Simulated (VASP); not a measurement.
Write the native input for VASP 6.6.1 that does the following.

```yaml
Task: relaxation of cell and atoms
Functional: PBEsol
Potentials_or_basis: VASP PAW PBE potentials, release 64 (Ca_sv, P, Rh_pv)
Cutoff: 600 eV
k_mesh: 12 × 12 × 12
Occupations: gaussian, width 0.1 eV
Spin: no spin polarisation
Further_INCAR_settings: ALGO = Normal; EDIFF = 1e-07; IBRION = 2; EDIFFG = -0.004; NSW = 80; ISIF = 3
```

The structure of CaP2Rh2 lies in POSCAR:

```
CaP2Rh2
1.0
   -2.0077767000      2.0077767000      4.8337190700
    2.0077767000     -2.0077767000      4.8337190700
    2.0077767000      2.0077767000     -4.8337190700
Ca P Rh
1 2 2
Direct
    0.0000000000      0.0000000000      0.0000000000
    0.6155344600      0.6155344600      0.0000000000
    0.3844655400      0.3844655400      0.0000000000
    0.7500000000      0.2500000000      0.5000000000
    0.2500000000      0.7500000000      0.5000000000
```

The cell is a database's computed one.

These files were run (other wordings do the same):

INCAR

```
SYSTEM = CaP2Rh2
ALGO     = Normal         ! electronic algorithm
EDIFF    = 1E-7           ! SCF threshold, eV
EDIFFG   = -0.004         ! ionic threshold
ENCUT    = 600            ! plane-wave cutoff, eV
GGA      = PS             ! functional
IBRION   = 2              ! ionic algorithm
ISIF     = 3              ! what is computed and relaxed
ISMEAR   = 0              ! smearing method
LASPH    = .TRUE.         ! aspherical terms in the spheres
LCHARG   = .FALSE.        ! write CHGCAR
LREAL    = .FALSE.        ! projectors in reciprocal space
LWAVE    = .FALSE.        ! write WAVECAR
NELM     = 60             ! most SCF steps
NSW      = 80             ! ionic steps
PREC     = Accurate       ! precision mode
SIGMA    = 0.1            ! smearing width, eV
```

KPOINTS

```
k-points
0
G
  12 12 12
  0 0 0
```

Potentials or basis: VASP PAW PBE potentials, release 64 (Ca_sv, P, Rh_pv).

Run with:

```bash
$ cat potpaw_PBE.64/Ca_sv/POTCAR potpaw_PBE.64/P/POTCAR potpaw_PBE.64/Rh_pv/POTCAR > POTCAR
$ mpirun -np 1 vasp_std > vasp.out
```

Results of the run:

The relaxed volume is 15.30 Å³/atom. The relaxed cell is a = 5.585 Å, b = 5.585 Å, c = 5.585 Å, α = 138.22°, β = 138.22°, γ = 60.57°. The space group after relaxing (to 0.05 Å) is I4/mmm (No. 139), the energy gained by relaxing is 3.1 meV/atom and the ionic steps are 9. The pressure after relaxing is 0.0 GPa and the band gap on the k mesh is none (metal or under the smearing width).

Caveat: the PAW data sets were made with another functional, which shifts forces and pressure a little.

Run time: 78 min on 1 thread of Intel(R) Xeon(R) Platinum 8259CL CPU @ 2.50GHz (Skylake/Cascade Lake), with other jobs on the host, peak memory 0.67 GiB.
